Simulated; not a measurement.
## MgZn₂O₃: computed properties

All numbers below come from an electronic-structure code, DFT PBE, scalar-relativistic, plane waves, PAW.

Settings: cutoff 420 eV, Γ-centred mesh 12×12×4 on the computed 6-atom cell, Gaussian smearing of 0.02 eV; no spin polarisation.

The structure is relaxed at this level of theory with its symmetry kept. Whether it is the stable form of this composition wasn't checked.

```
CELL_PARAMETERS angstrom
3.04791 0.00000 0.00000
-1.52395 2.63957 0.00000
0.00000 0.00000 7.43802
ATOMIC_POSITIONS crystal
Mg 0.00000 0.00000 0.00000
Zn 0.33333 0.66667 0.66864
Zn 0.66667 0.33333 0.33136
O 0.33333 0.66667 0.16055
O 0.66667 0.33333 0.83945
O 0.00000 0.00000 0.50000
```

```json
{
 "Space group": "P-3m1 (No. 164)",
 "Volume per atom": "67.3 bohr³",
 "Formation energy from the elements' standard states (uncorrected)": "-1.745 eV/atom",
 "Kohn–Sham band gap": "1.74 eV, direct at Γ",
 "Löwdin character of the top 1 eV of the valence band": "O 2p 82 %, Zn 3d 16 %",
 "Löwdin character of the lowest 1 eV of the conduction band": "Zn 4s 41 %, O 2s 28 %, O 2p 19 %, Mg 3s 11 %",
 "Electron masses at the edge by Cartesian direction of the standard setting (m_e; degenerate bands sorted by energy; no spin-orbit coupling)": "x: 0.23; y: 0.23; z: 0.23",
 "Hole masses at the edge by Cartesian direction of the standard setting (m_e; degenerate bands sorted by energy; no spin-orbit coupling)": "x: 3.4, 0.44; y: 3.0, 0.43; z: 3.7, 3.7",
 "Bulk modulus": "159 GPa",
 "Its pressure derivative": "4.4",
 "Electronic dielectric constant xx, yy, zz of the standard setting (independent particles)": "4.7, 4.7, 4.7",
 "Bader charges (e)": "Mg (1 in the cell) 1.72, Zn (2 in the cell) 1.25, O (2 in the cell) -1.48, O (1 in the cell) -1.26"
}
```

Timing: 15 of the runs behind this (inputs of 2 to 6 atoms) needed 5.3 s to 4.9 min of wall time each (median 21 s), on 1 to 4 threads of Arm Neoverse V2 (where recorded). For example: PBE cell relaxation, 12 s on 4 threads; PBE fixed-volume relaxation (7 runs), 19 to 25 s each on one thread; PBE single point, 52 s on one thread. This isn't a like-for-like benchmark. Some hosts were shared with other jobs. The program was a development build.
